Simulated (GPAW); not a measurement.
# CdSe (Cadmoselite) (P6_3mc) in GPAW: a series of runs

One crystal, CdSe (Cadmoselite), is run at these levels: TPSS, M06-L; tasks: relaxation of cell and atoms.

Program: GPAW 26.7.0. These are calculated values, not measurements. Logs are shortened: lines on timing, memory, paths and dates and some standing lists are left out, and cuts for length are marked. The log counts tension as positive stress, the text compression.

### 1 Starting point

It takes space group P6_3mc (No. 186, hexagonal). Conventional cell: a = 4.300 Å, b = 4.300 Å, c = 7.020 Å, α = 90.00°, β = 90.00°, γ = 120.00°. Around Cd (site symmetry 3m) lie 4 Se at 2.61 to 2.70 Å. Around Se (site symmetry 3m) lie 4 Cd at 2.61 to 2.70 Å.

### 2 Relaxation of cell and atoms, TPSS, target pressure 2 GPa, at which the enthalpy is minimised

The input, run.py:

```python
from ase.filters import FrechetCellFilter
from ase.io import read, write
from ase.optimize import BFGS
from ase.units import GPa
from gpaw import GPAW, PW

atoms = read('CdSe.cif')

calc = GPAW(mode=PW(600),
            xc='MGGA_X_TPSS+MGGA_C_TPSS',
            kpts={'size': (5, 5, 3), 'gamma': True},
            occupations={'name': 'fermi-dirac', 'width': 0.05},
            nbands=31,
            convergence={'density': 1e-06, 'energy': 1e-06, 'eigenstates': 1e-10},
            eigensolver='davidson',
            maxiter=150,
            txt='gpaw.txt')
atoms.calc = calc
opt = BFGS(FrechetCellFilter(atoms, scalar_pressure=2 * GPa), trajectory='relax.traj', logfile='-')
done = opt.run(fmax=0.02, steps=60)
calc.write('gs.gpw')
write('result.traj', atoms)
print('Converged:', done)
print('Cell:', atoms.cell.cellpar().round(4))
print('Volume:', round(atoms.get_volume(), 4))
print(atoms.get_scaled_positions().round(5))
```

The input, CdSe.cif:

```cif
data_CdSe
_cell_length_a 4.30000000
_cell_length_b 4.30000000
_cell_length_c 7.02000000
_cell_angle_alpha 90.00000000
_cell_angle_beta 90.00000000
_cell_angle_gamma 120.00000000
_space_group_name_H-M_alt 'P1'
_space_group_name_Hall 'P 1'
_space_group_IT_number 1
loop_
_space_group_symop_operation_xyz
'x,y,z'
loop_
_atom_site_label
_atom_site_type_symbol
_atom_site_symmetry_multiplicity
_atom_site_Wyckoff_symbol
_atom_site_fract_x
_atom_site_fract_y
_atom_site_fract_z
_atom_site_occupancy
Cd1 Cd 1 a 0.6666666667 0.3333333333 0.5000000000 1
Cd2 Cd 1 a 0.3333333333 0.6666666667 0.0000000000 1
Se1 Se 1 a 0.6666666667 0.3333333333 0.8850000000 1
Se2 Se 1 a 0.3333333333 0.6666666667 0.3850000000 1
```

Potentials or basis: GPAW PAW data sets (gpaw-data 1.2.1), pw.

Launch:

```bash
$ OMP_NUM_THREADS=1 python run.py
```

gpaw.txt:

```text
__  _  _
 | _ |_)|_||  |
 |__||  | ||/\| - 26.7.0

Input parameters:
  mode=PW(ecut=600.0),
  convergence={'density': 1e-06, 'energy': 1e-06, 'eigenstates': 1e-10},
  eigensolver=Davidson(niter=2),
  kpts=MonkhorstPack(size=(5, 5, 3), gamma=True),
  maxiter=150,
  nbands=31,
  occupations=Occupations(name='fermi-dirac', width=0.05),
  xc=XC(name='MGGA_X_TPSS+MGGA_C_TPSS')

Diagonalizing LCAO Hamiltonian
Converting LCAO to pw mode

            Se

        Se  Cd

        Cd

Atoms  # Å, Bohr magnetons
|   | symbol |         x |        y |        z |    initial magnetic moments |
|---|--------|-----------|----------|----------|-----------------------------|
| 0 |     Cd |  2.150000 | 1.241303 | 3.510000 | ( 0.0000,  0.0000,  0.0000) |
| 1 |     Cd | -0.000000 | 2.482606 | 0.000000 | ( 0.0000,  0.0000,  0.0000) |
| 2 |     Se |  2.150000 | 1.241303 | 6.212700 | ( 0.0000,  0.0000,  0.0000) |
| 3 |     Se | -0.000000 | 2.482606 | 2.702700 | ( 0.0000,  0.0000,  0.0000) |

Unit cell  # Å
| periodic |         x |        y |        z |  lengths |     angles |
|----------|-----------|----------|----------|----------|------------|
|      yes |  4.300000 | 0.000000 | 0.000000 | 4.300000 |  90.000000 |
|      yes | -2.150000 | 3.723909 | 0.000000 | 4.300000 |  90.000000 |
|      yes |  0.000000 | 0.000000 | 7.020000 | 7.020000 | 120.000000 |

Number of symmetries: 6
Symmetry operations  # r_c * U_cc + t_c -> r_c
|   | kind |            matrix            |
|---|------|------------------------------|
| 0 |  σ   |  1, 1, 0,  0,-1, 0,  0, 0, 1 |
| 1 |  E   |  1, 0, 0,  0, 1, 0,  0, 0, 1 |
| 2 |  C3  |  0, 1, 0, -1,-1, 0,  0, 0, 1 |
| 3 |  σ   |  0,-1, 0, -1, 0, 0,  0, 0, 1 |
| 4 |  σ   | -1, 0, 0,  1, 1, 0,  0, 0, 1 |
| 5 |  C3  | -1,-1, 0,  1, 0, 0,  0, 0, 1 |

BZ-sampling:
  Number of BZ points: 75
  Number of IBZ points: 12
[... 119 lines left out ...]
xc functional:
  name: MGGA_X_TPSS+MGGA_C_TPSS with 2 nearest neighbor stencil

convergence criteria:
- Maximum integral of absolute [dens]ity change: 1e-06 electrons / valence electron
- Maximum [total energy] change in last 3 cyles: 1e-06 eV / valence electron
- Maximum integral of absolute [eigenst]ate change: 1e-10 eV^2 / valence electron
maximum number of iterations: 150

SCF iterations
|iter     | |      energy | eigst |  dens |
|---------|-|-------------|-------|-------|
|iter:   1| |  101.462649 | +1.46 |       |
|iter:   2| |  -38.701204 | +0.77 | -0.75 |
|iter:   3| |  -39.307567 | -0.92 | -1.13 |
|iter:   4| |  -38.665275 | -2.01 | -1.14 |
|iter:   5| |  -38.429074 | -1.87 | -1.33 |
|iter:   6| |  -38.568211 | -1.96 | -1.54 |
|iter:   7| |  -38.555621 | -3.52 | -1.60 |
|iter:   8| |  -38.470450 | -2.81 | -1.66 |
|iter:   9| |  -38.461252 | -3.65 | -1.92 |
|iter:  10| |  -38.459370 | -4.89 | -2.01 |
|iter:  11| |  -38.455671 | -4.77 | -2.06 |
|iter:  12| |  -38.448570 | -3.64 | -2.18 |
|iter:  13| |  -38.449014 | -4.55 | -2.63 |
|iter:  14| |  -38.449131 | -5.57 | -3.32 |
|iter:  15| |  -38.449170 | -5.78 | -3.70 |
|iter:  16| |  -38.449172 | -7.17 | -4.39 |
|iter:  17| |  -38.449173c| -7.14 | -4.73 |
|iter:  18| |  -38.449173c| -8.63 | -5.30 |
|iter:  19| |  -38.449173c| -9.06 | -5.92 |
|iter:  20| |  -38.449173c| -9.94 | -6.19c|
|iter:  21| |  -38.449173c|-10.37c| -6.44c|

Converged in 21 steps
Energy contributions relative to reference atoms: (reference = -436553.300934)

Energy contributions:
  Kinetic:          41.348205
  Coulomb:         -37.218455
  Zero:              0.316346
  External:          0.000000
  Xc:              -42.895266
  Entropy:          -0.000005
  Spinorbit:         0.000000
  ----------------------------
  Free energy:     -38.449176
  Extrapolated:    -38.449173

dipole moment: (0.000006, 0.000010, -18.327232)  # |e|*Ang
[... 26 lines left out ...]
Gap: 0.904 eV
Transition (v -> c):
  (s=0, k=0, n=17, [0.00, 0.00, 0.00]) -> (s=0, k=0, n=18, [0.00, 0.00, 0.00])
No difference between direct/indirect transitions

Stress tensor  # eV/Ang^3
|         x |         y |         z |
|-----------|-----------|-----------|
| -0.019519 |  0.000000 |  0.000000 |
|  0.000000 | -0.019519 |  0.000000 |
|  0.000000 |  0.000000 | -0.005731 |

Forces  # eV/Ang
|       x |        y |        z |
|---------|----------|----------|
| 0.00000 |  0.00000 |  0.26958 |  # Cd   0
| 0.00000 |  0.00000 |  0.26958 |  # Cd   1
| 0.00000 |  0.00000 | -0.26963 |  # Se   2
| 0.00000 | -0.00000 | -0.26964 |  # Se   3

Interpolating wave functions to new cell

            Se

        Se  Cd

        Cd

Atoms  # Å, Bohr magnetons
|   | symbol |         x |        y |        z |    initial magnetic moments |
|---|--------|-----------|----------|----------|-----------------------------|
| 0 |     Cd |  2.151519 | 1.242180 | 3.511471 | ( 0.0000,  0.0000,  0.0000) |
| 1 |     Cd | -0.000000 | 2.484360 | 0.003849 | ( 0.0000,  0.0000,  0.0000) |
| 2 |     Se |  2.151519 | 1.242180 | 6.204642 | ( 0.0000,  0.0000,  0.0000) |
| 3 |     Se | -0.000000 | 2.484360 | 2.697020 | ( 0.0000,  0.0000,  0.0000) |

Unit cell  # Å
| periodic |         x |         y |         z |  lengths |     angles |
|----------|-----------|-----------|-----------|----------|------------|
|      yes |  4.303038 | -0.000000 | -0.000000 | 4.303038 |  90.000000 |
|      yes | -2.151519 |  3.726540 |  0.000000 | 4.303038 |  90.000000 |
|      yes | -0.000000 |  0.000000 |  7.015244 | 7.015244 | 120.000000 |

Number of symmetries: 6
Symmetry operations  # r_c * U_cc + t_c -> r_c
|   | kind |            matrix            |
|---|------|------------------------------|
| 0 |  σ   |  1, 1, 0,  0,-1, 0,  0, 0, 1 |
| 1 |  E   |  1, 0, 0,  0, 1, 0,  0, 0, 1 |
| 2 |  C3  |  0, 1, 0, -1,-1, 0,  0, 0, 1 |
| 3 |  σ   |  0,-1, 0, -1, 0, 0,  0, 0, 1 |
| 4 |  σ   | -1, 0, 0,  1, 1, 0,  0, 0, 1 |
| 5 |  C3  | -1,-1, 0,  1, 0, 0,  0, 0, 1 |

BZ-sampling:
  Number of BZ points: 75
  Number of IBZ points: 12
[... 128 lines left out ...]
SCF iterations
|iter     | |      energy | eigst |  dens |
|---------|-|-------------|-------|-------|
|iter:   1| | -231.757783 |       |       |
|iter:   2| |  -38.216999 | +0.04 | -0.86 |
|iter:   3| |  -38.482976 | -1.08 | -1.91 |
|iter:   4| |  -38.466201 | -1.96 | -1.91 |
|iter:   5| |  -38.456003 | -2.67 | -2.10 |
|iter:   6| |  -38.455982 | -3.44 | -2.39 |
|iter:   7| |  -38.455651 | -4.13 | -2.52 |
|iter:   8| |  -38.455743 | -4.30 | -2.78 |
|iter:   9| |  -38.455833 | -5.34 | -2.97 |
|iter:  10| |  -38.455629 | -5.42 | -2.95 |
|iter:  11| |  -38.455599 | -5.60 | -3.16 |
|iter:  12| |  -38.455583 | -5.84 | -3.38 |
|iter:  13| |  -38.455582c| -6.95 | -3.98 |
|iter:  14| |  -38.455582c| -7.37 | -4.24 |
|iter:  15| |  -38.455582c| -8.23 | -5.05 |
|iter:  16| |  -38.455582c| -9.00 | -5.63 |
|iter:  17| |  -38.455582c| -9.70 | -6.24c|
|iter:  18| |  -38.455582c|-10.42c| -6.64c|

Converged in 18 steps
Energy contributions relative to reference atoms: (reference = -436553.300934)

Energy contributions:
  Kinetic:          41.172531
  Coulomb:         -37.076010
  Zero:              0.316428
  External:          0.000000
  Xc:              -42.868528
  Entropy:          -0.000006
  Spinorbit:         0.000000
  ----------------------------
  Free energy:     -38.455585
  Extrapolated:    -38.455582

dipole moment: (0.000006, 0.000010, -18.264008)  # |e|*Ang
[... 53 lines left out ...]
        Cd

Atoms  # Å, Bohr magnetons
|   | symbol |         x |        y |        z |    initial magnetic moments |
|---|--------|-----------|----------|----------|-----------------------------|
| 0 |     Cd |  2.160382 | 1.247297 | 3.520325 | ( 0.0000,  0.0000,  0.0000) |
| 1 |     Cd | -0.000000 | 2.494594 | 0.026793 | ( 0.0000,  0.0000,  0.0000) |
| 2 |     Se |  2.160382 | 1.247297 | 6.156749 | ( 0.0000,  0.0000,  0.0000) |
| 3 |     Se | -0.000000 | 2.494594 | 2.663220 | ( 0.0000,  0.0000,  0.0000) |

Unit cell  # Å
| periodic |         x |         y |        z |  lengths |     angles |
|----------|-----------|-----------|----------|----------|------------|
|      yes |  4.320764 | -0.000000 | 0.000000 | 4.320764 |  90.000000 |
|      yes | -2.160382 |  3.741891 | 0.000000 | 4.320764 |  90.000000 |
|      yes |  0.000000 |  0.000000 | 6.987062 | 6.987062 | 120.000000 |

Number of symmetries: 6
Symmetry operations  # r_c * U_cc + t_c -> r_c
|   | kind |            matrix            |
|---|------|------------------------------|
| 0 |  σ   |  1, 1, 0,  0,-1, 0,  0, 0, 1 |
| 1 |  E   |  1, 0, 0,  0, 1, 0,  0, 0, 1 |
| 2 |  C3  |  0, 1, 0, -1,-1, 0,  0, 0, 1 |
| 3 |  σ   |  0,-1, 0, -1, 0, 0,  0, 0, 1 |
| 4 |  σ   | -1, 0, 0,  1, 1, 0,  0, 0, 1 |
| 5 |  C3  | -1,-1, 0,  1, 0, 0,  0, 0, 1 |

BZ-sampling:
  Number of BZ points: 75
  Number of IBZ points: 12
[... 218 lines left out ...]
        Cd

Atoms  # Å, Bohr magnetons
|   | symbol |         x |        y |        z |    initial magnetic moments |
|---|--------|-----------|----------|----------|-----------------------------|
| 0 |     Cd |  2.159595 | 1.246843 | 3.519840 | ( 0.0000,  0.0000,  0.0000) |
| 1 |     Cd | -0.000000 | 2.493685 | 0.024794 | ( 0.0000,  0.0000,  0.0000) |
| 2 |     Se |  2.159595 | 1.246843 | 6.161429 | ( 0.0000,  0.0000,  0.0000) |
| 3 |     Se | -0.000000 | 2.493685 | 2.666385 | ( 0.0000,  0.0000,  0.0000) |

Unit cell  # Å
| periodic |         x |         y |         z |  lengths |     angles |
|----------|-----------|-----------|-----------|----------|------------|
|      yes |  4.319189 | -0.000000 | -0.000000 | 4.319189 |  90.000000 |
|      yes | -2.159595 |  3.740528 |  0.000000 | 4.319189 |  90.000000 |
|      yes |  0.000000 |  0.000000 |  6.990089 | 6.990089 | 120.000000 |

Number of symmetries: 6
Symmetry operations  # r_c * U_cc + t_c -> r_c
|   | kind |            matrix            |
|---|------|------------------------------|
| 0 |  σ   |  1, 1, 0,  0,-1, 0,  0, 0, 1 |
| 1 |  E   |  1, 0, 0,  0, 1, 0,  0, 0, 1 |
| 2 |  C3  |  0, 1, 0, -1,-1, 0,  0, 0, 1 |
| 3 |  σ   |  0,-1, 0, -1, 0, 0,  0, 0, 1 |
| 4 |  σ   | -1, 0, 0,  1, 1, 0,  0, 0, 1 |
| 5 |  C3  | -1,-1, 0,  1, 0, 0,  0, 0, 1 |

BZ-sampling:
  Number of BZ points: 75
  Number of IBZ points: 12
[... 197 lines left out ...]
Stress tensor  # eV/Ang^3
|         x |         y |         z |
|-----------|-----------|-----------|
| -0.012474 |  0.000000 |  0.000000 |
|  0.000000 | -0.012474 |  0.000000 |
|  0.000000 |  0.000000 | -0.013076 |

Forces  # eV/Ang
|        x |       y |        z |
|----------|---------|----------|
|  0.00000 | 0.00000 |  0.00548 |  # Cd   0
|  0.00000 | 0.00000 |  0.00548 |  # Cd   1
| -0.00000 | 0.00000 | -0.00542 |  # Se   2
| -0.00000 | 0.00000 | -0.00542 |  # Se   3

# Writing to gs.gpw (mode='')
```

Wall time 4.3 min (1 thread of Intel Xeon Platinum 8488C (Sapphire Rapids), shared host); peak memory 0.73 GiB.

Results:

```
Free energy                                            : -38.4750 eV
Relaxed volume                                         : 28.23 Å³/atom
Relaxed cell                                           : a = 4.319 Å, b = 4.319 Å, c = 6.990 Å, α = 90.00°, β = 90.00°, γ = 120.00°
Space group after relaxing (to 0.05 Å)                 : P6_3mc (No. 186)
Energy change on relaxing (the enthalpy is what falls) : -6.4 meV/atom
Ionic steps                                            : 4
Pressure after relaxing                                : 2.0 GPa
Largest force after relaxing                           : 0.005 eV/Å
Band gap on the k mesh                                 : 0.88 eV, direct
```

Forces on the atoms (eV/Å):
```
Cd   0.000  0.000  0.005
Cd   0.000  0.000  0.005
Se   0.000  0.000 -0.005
Se   0.000  0.000 -0.005
```

Stress tensor (GPa, compression positive):
```
2.00 0.00 0.00
0.00 2.00 0.00
0.00 0.00 2.10
```

Step by step:
| step | energy change (eV) | largest force (eV/Å) | pressure (GPa) | volume (Å³) |
| --- | --- | --- | --- | --- |
| 1 | 0.0000 | 0.2696 | 2.39 | 112.41 |
| 2 | -0.0064 | 0.2324 | 2.32 | 112.49 |
| 3 | -0.0261 | 0.0195 | 2.02 | 112.97 |
| 4 | -0.0258 | 0.0055 | 2.03 | 112.93 |

Final structure:
```xyz
4
Lattice="4.3192 0.0000 0.0000 -2.1596 3.7405 0.0000 0.0000 0.0000 6.9901" Properties=species:S:1:pos:R:3 pbc="T T T"
Cd    2.1596    1.2468    3.5198
Cd    0.0000    2.4937    0.0248
Se    2.1596    1.2468    6.1614
Se    0.0000    2.4937    2.6664
```

Levels at points of the mesh, in eV from the valence-band top:
```csv
k point,band 14,band 15,band 16,band 17,band 18,band 19,band 20,band 21,band 22,band 23
"(0.00, 0.00, 0.00)",-0.78,-0.78,-0.02,0.00,0.00,0.88,2.32,6.02,6.02,6.40
```

Caveat: the real-space grid changes only in steps as the cell moves; the PAW data sets were made with another functional, which shifts forces and pressure a little.

### 3 Relaxation of cell and atoms, M06-L

The input, run.py:

```python
from ase.filters import FrechetCellFilter
from ase.io import read, write
from ase.optimize import BFGS
from gpaw import GPAW, PW

atoms = read('CdSe.xyz')

calc = GPAW(mode=PW(600),
            xc='M06-L',
            kpts={'size': (5, 5, 3), 'gamma': True},
            occupations={'name': 'fermi-dirac', 'width': 0.05},
            nbands=31,
            convergence={'density': 1e-06, 'energy': 1e-06, 'eigenstates': 1e-10},
            maxiter=150,
            txt='gpaw.txt')
atoms.calc = calc
opt = BFGS(FrechetCellFilter(atoms), trajectory='relax.traj', logfile='-')
done = opt.run(fmax=0.05, steps=60)
calc.write('gs.gpw')
write('result.traj', atoms)
print('Converged:', done)
print('Cell:', atoms.cell.cellpar().round(4))
print('Volume:', round(atoms.get_volume(), 4))
print(atoms.get_scaled_positions().round(5))
```

The input, CdSe.xyz:

```xyz
4
Lattice="4.3000000000 0.0000000000 0.0000000000 -2.1500000000 3.7239092363 0.0000000000 0.0000000000 0.0000000000 7.0200000000" Properties=species:S:1:pos:R:3 pbc="T T T"
Cd     2.1500000002      1.2413030786      3.5100000000
Cd    -0.0000000002      2.4826061577      0.0000000000
Se     2.1500000002      1.2413030786      6.2127000000
Se    -0.0000000002      2.4826061577      2.7027000000
```

Potentials or basis: GPAW PAW data sets (gpaw-data 1.2.1), pw.

Launch:

```bash
$ OMP_NUM_THREADS=1 python run.py
```

It took 14 min on 1 thread of AMD EPYC 9R45 (Zen 5), shared host; peak memory 0.88 GiB.

It converged, with:

```yaml
Free_energy: -43.3687 eV
Relaxed_volume: 29.89 Å³/atom
Relaxed_cell: a = 4.401 Å, b = 4.401 Å, c = 7.127 Å, α = 90.00°, β = 90.00°, γ = 120.00°
Space_group_after_relaxing_to_0.05_Å: P6_3mc (No. 186)
Energy_gained_by_relaxing: 22.0 meV/atom
Ionic_steps: 6
Pressure_after_relaxing: 0.0 GPa
Largest_force_after_relaxing: 0.021 eV/Å
Band_gap_on_the_k_mesh: 0.85 eV, direct
```

Forces in eV/Å, atoms in the order of the input:
```
Cd   0.000  0.000 -0.014
Cd   0.000  0.000 -0.014
Se   0.000  0.000  0.021
Se   0.000  0.000  0.021
```

Stress tensor (GPa, compression positive):
```
-0.16  0.00  0.00
 0.00 -0.16  0.00
 0.00  0.00  0.25
```

The path:
```tsv
step	energy change (eV)	largest force (eV/Å)	pressure (GPa)	volume (Å³)
1	0.0000	0.2465	3.34	112.41
2	-0.0183	0.2241	2.88	113.12
3	-0.0842	0.0054	0.58	118.00
4	-0.0866	0.0359	0.22	118.92
5	-0.0871	0.0356	0.13	119.15
6	-0.0879	0.0210	-0.03	119.56
```

Final structure:
```
Cd Se
1.0
     4.40120    0.00000    0.00000
    -2.20060    3.81155    0.00000
     0.00000    0.00000    7.12695
Cd Se
2 2
Direct
  0.66667 0.33333 0.50451
  0.33333 0.66667 0.00451
  0.66667 0.33333 0.88082
  0.33333 0.66667 0.38082
```

Levels at points of the mesh, in eV from the valence-band top:
```csv
k point,band 16,band 17,band 18,band 19,band 20,band 21
"(0.00, 0.00, 0.00)",-0.02,0.00,0.00,0.85,2.48,6.22
```

Caveat: the real-space grid changes only in steps as the cell moves; the PAW data sets were made with another functional, which shifts forces and pressure a little.
